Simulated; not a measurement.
# Strain and the gap of CuI (P-3m1)

CuI (P-3m1) from a database structure, relaxed with r2SCAN+rVV10. It is trigonal, P-3m1 (No. 164); a = 4.095 Å, c = 7.210 Å in the conventional setting, 26.17 Å³ an atom. Around Cu lie 4 I at 2.57–2.67 Å and 3 Cu at 2.72 Å; around I lie 4 Cu at 2.57–2.67 Å.

The axes x, y and z are those of this cell:
```
CELL_PARAMETERS angstrom
4.09475 0.00000 0.00000
-2.04738 3.54616 0.00000
0.00000 0.00000 7.21002
ATOMIC_POSITIONS crystal
Cu 0.66667 0.33333 0.59264
Cu 0.33333 0.66667 0.40736
I 0.33333 0.66667 0.76450
I 0.66667 0.33333 0.23550
```

Unstrained: The PBE gap is direct at Γ: 1.659 eV. With r2SCAN the gap is 2.144 eV and direct, at Γ. With HSE06 the gap is 2.944 eV and direct, at Γ. Meshes: PBE 12×12×4, r2SCAN 12×12×4, HSE06 6×6×4. Strains are changes of length per length. After each strain the atoms were relaxed again with r2SCAN+rVV10 within the symmetry that the strain leaves, so tilts or polar shifts that break it weren't tested; points keep the names that they have in the unstrained zone. The values are computed, spin-unpolarised, and not measurements.

Changes of the least gap in eV (an overlap counts as a negative gap):

| strain | volume change (%) | space group | PBE | r2SCAN | HSE06 |
| --- | --- | --- | --- | --- | --- |
| uniaxial +2.17 % along x | +2.2 | C2/m | -0.006 | -0.003 | +0.011 |
| isotropic +4.51 % on every length | +14.1 | P-3m1 | +0.010 | -0.009 | +0.083 |
| uniaxial -5.15 % along y | -5.1 | C2/m | -0.142 | -0.157 | -0.210 |
| epitaxial -3.21 % in the xy plane, free normal strain +1.60 % | -4.8 | P-3m1 | -0.150 | -0.183 | -0.229 |

Uniaxial +2.17 % along x, other directions held. HSE06: the gap goes from 2.944 to 2.955 eV (+0.011 eV). Stress change with PBE, compression positive: xx -1.27, yy -0.60, zz -0.25 GPa.

Isotropic +4.51 % on every length. HSE06: the gap goes from 2.944 to 3.027 eV (+0.083 eV). Stress change with PBE, compression positive: xx -3.33, yy -3.33, zz -1.47 GPa. For HSE06, dE_g/d ln V = 0.6 eV over this step.

Uniaxial -5.15 % along y, other directions held. HSE06: the gap goes from 2.944 to 2.734 eV (-0.210 eV). Stress change with PBE, compression positive: xx +1.91, yy +3.57, zz +0.69, yz +0.02 GPa.

Epitaxial -3.21 % in the xy plane, free normal strain +1.60 %. HSE06: the gap goes from 2.944 to 2.715 eV (-0.229 eV). Stress change with PBE, compression positive: xx +3.24, yy +3.24, zz +0.24 GPa.

No spin-orbit coupling is included; it can move band edges with weight on the heavy atoms by tenths of an eV.

The meshes of the hybrids are coarse, so their gaps aren't converged to the digits shown.

Wall time of the runs with 4 atoms in the input: PBE single point (5 runs), 5.3 to 13 s each; r2SCAN single point (5 runs), 13 to 31 s each; HSE06 single point (5 runs), 2 to 3.2 min each. They ran on 4 threads of Arm Neoverse V1. Launch command: `dft run input.yaml --threads 4 --pin off --max-ram 4608MiB --backend cpu --events-out ev --progress --plain --runs-dir out`. The times give a sense of scale, and aren't a controlled comparison. The hosts were shared, so the times are rough. The program was a development build.
